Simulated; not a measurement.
# YSb (P1): convergence with dr2 threshold

Aim: find how far dr2 threshold must go before the results for YSb settle, at LDA. This setting moves, with any that are tied to it; all else stays.

All numbers are computed with an electronic-structure code; they aren't measurements. Logs are shortened: lines on timing, memory, paths and dates and some standing lists are left out, and cuts for length are marked.

### 1 The cell of the first run

The typed cell holds 2 atoms: a = 4.377 Å, b = 4.377 Å, c = 4.377 Å, α = 60.00°, β = 60.00°, γ = 60.00°.

The cell isn't the ideal one: atoms moved at random, drawn with an rms of 0.15 Å.

### 2 With dr2 threshold 0.001

input.yaml

```yaml
crystal:
  lattice:
    - [0.0, 3.095, 3.095]
    - [3.095, 0.0, 3.095]
    - [3.095, 3.095, 0.0]
  atoms:
    - { symbol: Sb, position: [0.039788, -0.021588, -0.016007] }
    - { symbol: "Y", position: [0.540162, 0.487226, 0.477144] }
kpoints:
  mp_grid: { grid: [5, 5, 5] }
scf:
  occupations: { method: fermi_dirac, width: 0.05 }
  convergence: { dr2_threshold: 0.001 }
hamiltonian:
  xc: lda
  pseudopotentials: { kind: all_electron, lapw: { basis_error: 0.001 } }
output:
  forces: true
  stress: true
  eigenvalues: true
```

Potentials or basis: all-electron LAPW, scalar-relativistic.

Command:

```console
> dft run input.yaml --threads 1 --pin off --max-ram 3072MiB --backend cpu --events-out ev --progress --plain --runs-dir out
```

The program printed:

```text
Warning: scf.convergence.dr2_threshold = 1e-3 eV is looser than this run's default, which is 1e-7 eV or tighter. The error in the forces grows as the threshold's square root, so leave the key out unless less accurate forces are enough
Warning: output.stress: scf.convergence.dr2_threshold = 1e-3 eV is looser than the 1e-7 eV advised for a printed stress on datasets or a basis made for the crystal, by an estimate of what a threshold leaves in their stress. Set scf.convergence.dr2_threshold to 1e-7 eV or tighter
Warning: RAYON_NUM_THREADS=1 ignored (pool sized by the plan → 1); use --threads N
LAPW: plane waves up to 6.980 Å⁻¹, error target 1.0e-3 eV per atom; small_component_spin mean_spin; Y in spheres of 1.490 Å, 27 of its electrons in bands, Dirac shells []; Sb in spheres of 1.577 Å, 23 of its electrons in bands, Dirac shells [] (how accurate: hamiltonian.pseudopotentials.lapw.basis_error, Limitations)
Engine: dft, x86_64-unknown-linux-gnu
Pseudopotentials: kind: all_electron
Pseudopotential: Sb, LAPW, valence charge 23, lapw/all_electron/scalar/gaussian/Sb, Koelling and Harmon's equation, gaussian nucleus
Pseudopotential: Y, LAPW, valence charge 27, lapw/all_electron/scalar/gaussian/Y, Koelling and Harmon's equation, gaussian nucleus
Functional definition: SPW92
  exchange = slater_x
  correlation = pw_c
Crystal: 2 atoms, lattice volume = 59.294 Å³
Basis set: ecut = 185.6128679287281 eV, 331 PW (Γ), exchange–correlation at level 2
Bands: 30, of which v1, the nominal top of the filled ones, is band 25 counted from 1 (24 counted from 0)
Symmetry: 1 space group operations
Space group: P1 (ITA 1), of the structure as read, at distance tolerance 3.9e-5 Å
k-points: 63 of 125 (time reversal used)
Non-local potential: Sb, projectors of the file, none
Non-local potential: Y, projectors of the file, none
Initial density: superposition of atomic densities (chi_scale 0.1, normalization cell, long waves kept (reshape's long-wave potential 0.00 eV rms))
Initial wavefunctions: plane waves of lowest kinetic energy (no species holds an atomic orbital)
Functional: x = slater, c = lda
iter 1 solved again at ethr=1.21e-3 eV; its pass at ethr=1.00e-1 eV (dr2=6.03e-1 eV) is discarded
SCF iter   1: F=—  HF=-268238.627790 eV  |F-HF|=—  |Δ(HF+E_count)|=         —  Δρ=2.15e-2  dr2=6.04e-1  ethr=1.21e-3  ⟨swp⟩=2.1  Hψ=11280  notcnv=0
preconditioner: auto → Kerker (q_TF=auto, 2.652 Å⁻¹)  [metal: Δε(μ)=0.004 eV  Ē_g=7.144 eV  σ=0.050 eV  W_gap=0.02  n_scr=14 (ndim 8)  ℏωp=13.6 eV  f_vac=0.000  D(μ)=0.48/eV (n_scr^D=0)]
SCF iter   2: F=—  HF=-268238.504962 eV  |F-HF|=—  |Δ(HF+E_count)|=   1.23e-1  Δρ=1.45e-2  dr2=2.87e-1  ethr=1.21e-3  ⟨swp⟩=2.0  Hψ=6045  notcnv=0
SCF iter   3: F=—  HF=-268238.455715 eV  |F-HF|=—  |Δ(HF+E_count)|=   4.92e-2  Δρ=6.09e-3  dr2=5.62e-2  ethr=5.74e-4  ⟨swp⟩=2.0  Hψ=5762  notcnv=0
iter 4 solved again at ethr=1.09e-5 eV; its pass at ethr=1.12e-4 eV (dr2=5.43e-3 eV) is discarded
SCF iter   4: F=—  HF=-268238.454144 eV  |F-HF|=—  |Δ(HF+E_count)|=         —  Δρ=1.86e-3  dr2=5.43e-3  ethr=1.09e-5  ⟨swp⟩=2.0  Hψ=9603  notcnv=0
the basis was enlarged: its passes take 90.4 KiB over the memory plan, 1 of 1 planned eigensolver slots
SCF iter   5: F=—  HF=-268238.449132 eV  |F-HF|=—  |Δ(HF+E_count)|=   5.01e-3  Δρ=7.57e-4  dr2=2.61e-4  ethr=1.09e-5  ⟨swp⟩=2.0  Hψ=5733  notcnv=0
SCF iter   6: F=-268238.448993 eV  HF=-268238.449139 eV  |F-HF|=1.46e-4  |Δ(HF+E_count)|=   7.24e-6  Δρ=3.72e-4  dr2=1.52e-4  ethr=5.21e-7  ⟨swp⟩=2.0  Hψ=5733  notcnv=0
SCF 1 converged in 6 iterations: F = -268238.448993 eV  dr2 = 1.52e-4
SCF converged after 6 iterations
Free energy (F): -268238.448993 eV
Harris-Foulkes:  -268238.449139 eV  (|F-HF|=1.46e-4)
Internal energy: -268238.442846 eV  (E = F + TS)
E sigma→0 (E₀):  -268238.445920 eV
Entropy (-TS):   -0.006147 eV (-3.074 meV/atom)
Fermi energy:    11.612931 eV
--- Per-component energies (eV) ---
  E_band       = -3941.516977
  E_kinetic    = 280528.481449
  E_xc         = -7374.995990
  E_electrostatic = -541391.928304  (all electrons and nuclei)
  E_smearing   = -0.006147  (= −TS)
  E_closure    = 0.000000  (closes the sum)
  E_atoms      = -268226.096862  (free atoms, spherical and without spin; not in F)
  Σ components = -268238.448993   (vs F -268238.448993, Δ=0.00e0)
  Basis errors (estimates in eV, not in F): energy 3.1e-4 per atom: plane waves 2.8e-4 (1.6e-4 summed), levels above the bands 2.0e-37, relativity 3.5e-9, radial functions 3.1e-5, core shells 3.7e-7; eigenvalues (radial functions only) 1.4e-6; not estimated: angular momenta, meshes, grids; target (lapw.basis_error) 1.0e-3; muffin-tin radii Y 1.490 Å, Sb 1.577 Å
--- Forces (eV/Å), atoms counted from 1 ---
  atom   1  Sb     0.02552398    -0.08382611     0.11850650
  atom   2  Y     -0.02551437     0.08379426    -0.11846410
  max |Σ_I F_I| component: 4.24e-5 eV/Å
--- Stress (GPa, compression-positive) ---
       -3.808562       0.003508      -0.005102
        0.003508      -3.785431       0.017107
       -0.005102       0.017107      -3.759444
  P = ⅓ Tr σ = -3.7845 GPa (-37.845 kbar)
--- Band table (eV; the first three rows and the last of 63) ---
  k-point 0: bands = ["-268.9215", "-268.9215", "-268.9214", "-134.1742", "-134.1742", "-134.1741", "-134.1619", "-134.1619", "-130.7782", "-83.9035", "-83.9034", "-83.9033", "-30.8566", "-15.9900", "-15.9899", "-15.9565", "-15.9564", "-15.9563", "-10.8581", "-10.8578", "-10.8576", "1.9937", "12.5870", "12.5933", "12.6045", "12.9530", "12.9759", "12.9850", "13.5896", "13.6002"]
  k-point 1: bands = ["-268.9215", "-268.9215", "-268.9214", "-134.1742", "-134.1742", "-134.1741", "-134.1619", "-134.1619", "-130.7782", "-83.9035", "-83.9034", "-83.9033", "-30.8549", "-15.9925", "-15.9924", "-15.9562", "-15.9554", "-15.9553", "-10.8934", "-10.8549", "-10.8547", "2.3891", "10.2058", "11.1717", "11.1743", "13.4664", "13.4674", "13.5610", "15.5738", "15.5752"]
  k-point 2: bands = ["-268.9215", "-268.9215", "-268.9214", "-134.1742", "-134.1742", "-134.1741", "-134.1619", "-134.1619", "-130.7782", "-83.9035", "-83.9034", "-83.9033", "-30.8521", "-15.9967", "-15.9965", "-15.9559", "-15.9537", "-15.9535", "-10.9497", "-10.8500", "-10.8498", "3.2313", "8.0666", "10.2334", "10.2346", "14.3269", "14.4634", "14.4647", "16.1608", "17.8193"]
  k-point 62: bands = ["-268.9215", "-268.9215", "-268.9214", "-134.1742", "-134.1742", "-134.1741", "-134.1619", "-134.1619", "-130.7782", "-83.9035", "-83.9034", "-83.9033", "-30.8511", "-15.9961", "-15.9928", "-15.9551", "-15.9536", "-15.9528", "-10.9432", "-10.8816", "-10.8562", "3.3766", "8.2133", "9.8008", "10.2340", "14.1586", "14.5829", "14.7017", "16.2094", "16.9086"]
```

Run time: 14 s. Hardware: 1 thread of Intel Xeon Platinum 8488C (Sapphire Rapids), shared host; peak memory 0.38 GiB.

Results:

- Free energy: -268238.4490 eV
- Pressure: -3.8 GPa
- Largest force: 0.147 eV/Å
- Band gap on the k mesh: none (metal or under the smearing width)

### 3 With dr2 threshold 0.0001

Edit input.yaml of step 2 so:

```diff
@@ -12,3 +12,3 @@
   occupations: { method: fermi_dirac, width: 0.05 }
-  convergence: { dr2_threshold: 0.001 }
+  convergence: { dr2_threshold: 0.0001 }
 hamiltonian:
```

Potentials or basis: all-electron LAPW, scalar-relativistic.

Command:

```console
> dft run input.yaml --threads 1 --pin off --max-ram 3072MiB --backend cpu --events-out ev --progress --plain --runs-dir out
```

Run time: 16 s. Hardware: 1 thread of Intel Xeon Platinum 8488C (Sapphire Rapids), shared host; peak memory 0.37 GiB.

What came out:

```
Free energy            : -268238.4491 eV
Pressure               : -3.8 GPa
Largest force          : 0.148 eV/Å
Band gap on the k mesh : none (metal or under the smearing width)
```

### 4 With dr2 threshold 1e-05

Edit input.yaml of step 3 so:

```diff
@@ -12,3 +12,3 @@
   occupations: { method: fermi_dirac, width: 0.05 }
-  convergence: { dr2_threshold: 0.0001 }
+  convergence: { dr2_threshold: 1.0e-05 }
 hamiltonian:
```

Command:

```console
> dft run input.yaml --threads 1 --pin off --max-ram 3072MiB --backend cpu --events-out ev --progress --plain --runs-dir out
```

Wall time 20 s (1 thread of Intel Xeon Platinum 8488C (Sapphire Rapids), shared host); peak memory 0.38 GiB.

What came out:

- Free energy: -268238.4491 eV
- Pressure: -3.8 GPa
- Largest force: 0.148 eV/Å
- Band gap on the k mesh: none (metal or under the smearing width)

### 5 With dr2 threshold 1e-06

Edit input.yaml of step 4 so:

```diff
@@ -12,3 +12,3 @@
   occupations: { method: fermi_dirac, width: 0.05 }
-  convergence: { dr2_threshold: 1.0e-05 }
+  convergence: { dr2_threshold: 1.0e-06 }
 hamiltonian:
```

Command:

```console
> dft run input.yaml --threads 1 --pin off --max-ram 3072MiB --backend cpu --events-out ev --progress --plain --runs-dir out
```

Run time: 19 s. Hardware: 1 thread of Intel Xeon Platinum 8488C (Sapphire Rapids), shared host; peak memory 0.38 GiB.

Results:

- Free energy: -268238.4491 eV
- Pressure: -3.8 GPa
- Largest force: 0.148 eV/Å
- Band gap on the k mesh: none (metal or under the smearing width)

### 6 With dr2 threshold 1e-07

Edit input.yaml of step 5 so:

```diff
@@ -12,3 +12,3 @@
   occupations: { method: fermi_dirac, width: 0.05 }
-  convergence: { dr2_threshold: 1.0e-06 }
+  convergence: { dr2_threshold: 1.0e-07 }
 hamiltonian:
```

Potentials or basis: all-electron LAPW, scalar-relativistic.

Command:

```console
> dft run input.yaml --threads 1 --pin off --max-ram 3072MiB --backend cpu --events-out ev --progress --plain --runs-dir out
```

It took 19 s on 1 thread of Intel Xeon Platinum 8488C (Sapphire Rapids), shared host; peak memory 0.36 GiB.

What came out:

```
Free energy            : -268238.4491 eV
Pressure               : -3.8 GPa
Largest force          : 0.148 eV/Å
Band gap on the k mesh : none (metal or under the smearing width)
```

### 7 With dr2 threshold 1e-08

Edit input.yaml of step 6 so:

```diff
@@ -12,3 +12,3 @@
   occupations: { method: fermi_dirac, width: 0.05 }
-  convergence: { dr2_threshold: 1.0e-07 }
+  convergence: { dr2_threshold: 1.0e-08 }
 hamiltonian:
```

Command:

```console
> dft run input.yaml --threads 1 --pin off --max-ram 3072MiB --backend cpu --events-out ev --progress --plain --runs-dir out
```

It took 22 s on 1 thread of Intel Xeon Platinum 8488C (Sapphire Rapids), shared host; peak memory 0.38 GiB.

It converged, with:

| Property | Result |
| --- | --- |
| Free energy | -268238.4491 eV |
| Pressure | -3.8 GPa |
| Largest force | 0.148 eV/Å |
| Band gap on the k mesh | none (metal or under the smearing width) |

### 8 With dr2 threshold 1e-10

Edit input.yaml of step 7 so:

```diff
@@ -12,3 +12,3 @@
   occupations: { method: fermi_dirac, width: 0.05 }
-  convergence: { dr2_threshold: 1.0e-08 }
+  convergence: { dr2_threshold: 1.0e-10 }
 hamiltonian:
```

Command:

```console
> dft run input.yaml --threads 1 --pin off --max-ram 3072MiB --backend cpu --events-out ev --progress --plain --runs-dir out
```

Run time: 27 s. Hardware: 1 thread of Intel Xeon Platinum 8488C (Sapphire Rapids), shared host; peak memory 0.38 GiB.

Results (log left out):

```
Free energy            : -268238.4491 eV
Pressure               : -3.8 GPa
Largest force          : 0.148 eV/Å
Band gap on the k mesh : none (metal or under the smearing width)
```

### 9 Summary

```csv
dr2 threshold,"energy less the tightest run, at zero smearing (meV/atom)",SCF cycles,CPU time (s),peak memory (GiB)
0.001,0.04,6,14,0.38
0.0001,0.00,7,16,0.37
1e-05,0.00,8,20,0.38
1e-06,0.00,8,19,0.38
1e-07,0.00,9,19,0.36
1e-08,0.00,10,22,0.38
1e-10,0.00,13,27,0.38
```

Against the tightest run, the energy stays within 1 meV/atom from 0.001 on. The tightest run that finished is the yardstick and may itself not be fully converged.

Caveats: the k mesh is thin for a metal, which can move the energy by tens of meV per atom.
